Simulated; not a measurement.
# Debugging a calculation of InSb

Intended: InSb, PBE, plane waves and PAW. The input:

```yaml
crystal:
  lattice:
    - [2.312547475, -4.002622895, 0.0]
    - [2.312547475, 4.002622895, 0.0]
    - [0.0, 0.0, 7.6162979]
  atoms:
    - { symbol: In, position: [0.33188154, 0.66811846, 0.48814893] }
    - { symbol: In, position: [0.66811846, 0.33188154, 0.98814893] }
    - { symbol: Sb, position: [0.33449833, 0.66550167, 0.86185107] }
    - { symbol: Sb, position: [0.66550167, 0.33449833, 0.36185107] }
basis:
  ecutwfc: 110
kpoints:
  mp_grid: { grid: [10, 10, 6] }
hamiltonian:
  xc: pbe
scf:
  occupations: { method: gaussian, width: 0.1 }
  max_iter: 69
output:
  forces: true
  stress: true
  eigenvalues: true
```

Command:

```bash
dft run input.yaml --threads 1 --pin off --max-ram 2560MiB --backend cpu --events-out ev --progress --plain --runs-dir out
```

The program printed (HF is the Harris–Foulkes energy, dr2 the density residual in eV):

```text
Warning: basis.ecutwfc = 110 eV is below the records' recommended 420 eV, and the density's cutoff is lower with it unless basis.ecutrho_ratio is high enough to keep the records' density cutoff: compare with a run at a higher cutoff
Pseudopotential: In, paw, valence charge 13, recommended cutoff 420 eV (normal)
Pseudopotential: Sb, paw, valence charge 15, recommended cutoff 420 eV (normal)
Crystal: 4 atoms, lattice volume = 140.997 Å³
Basis set: ecut = 110 eV, 373 PW (Γ), exchange–correlation on 32×32×54 points (8 copies of the dense FFT grid, shifted against one another)
Bands: 34, of which v1, the nominal top of the filled ones, is band 28 counted from 1 (27 counted from 0)
Symmetry: 4 space group operations
Space group: Cmc21 (ITA 36), of the structure as read, at distance tolerance 5.2e-5 Å
k-points: 124 of 600 (time reversal used)
Initial density: superposition of atomic densities, corrected by the library's trained network
SCF iter   1: HF=-23496.965191 eV  Δρ=8.07e-1  dr2=6.37e2
SCF iter   2: HF=-23298.902675 eV  Δρ=3.59e-1  dr2=2.51e2
SCF iter   3: HF=-23173.295721 eV  Δρ=1.01e-1  dr2=8.89e0
SCF iter   4: HF=-23167.476764 eV  Δρ=5.16e-2  dr2=3.63e0
   ...
SCF iter  11: HF=-23165.420903 eV  Δρ=1.95e-5  dr2=1.07e-6
SCF iter  12: HF=-23165.420903 eV  Δρ=6.36e-6  dr2=1.43e-7
SCF iter  13: F=-23165.420903 eV  HF=-23165.420903 eV  Δρ=2.11e-6  dr2=1.39e-8
Error: refused after 13 iterations: one_centre_occupation = 2.15e0 (threshold 2.00e0); read on the Sb atom at site 3 (counted from 0), in its partial waves of l = 2. The loop had accepted its state. The figure is how many electrons the atom's PAW partial-wave expansion lays in one spin orbital inside its sphere …
```

Problem. Which fault does the input hold?
A. An SCF threshold too tight for the iterations allowed
B. Lattice vectors converted from bohr twice
C. A cutoff far under the potentials' need
D. Lattice vectors in bohr read as angstrom
E. Spin-orbit coupling without non-collinear spin

Solution. C. The plane waves can't represent the pseudo-wavefunctions. The cure is the recommended cutoff.

The change to the input (which also takes the iteration limit of the reference run):

```diff
 basis:
-  ecutwfc: 110
+  ecutwfc: 420
 scf:
-  max_iter: 69
```

The mended run converges, with a pressure of 1.40 GPa, a largest force of 0.013 eV/Å, no gap.

Time of the mended run: 52 s on 1 thread of Intel(R) Xeon(R) Processor @ 2.70GHz, on a shared host, peak memory 0.68 GiB.

This wurtzite form isn't the usual stable structure of the compound.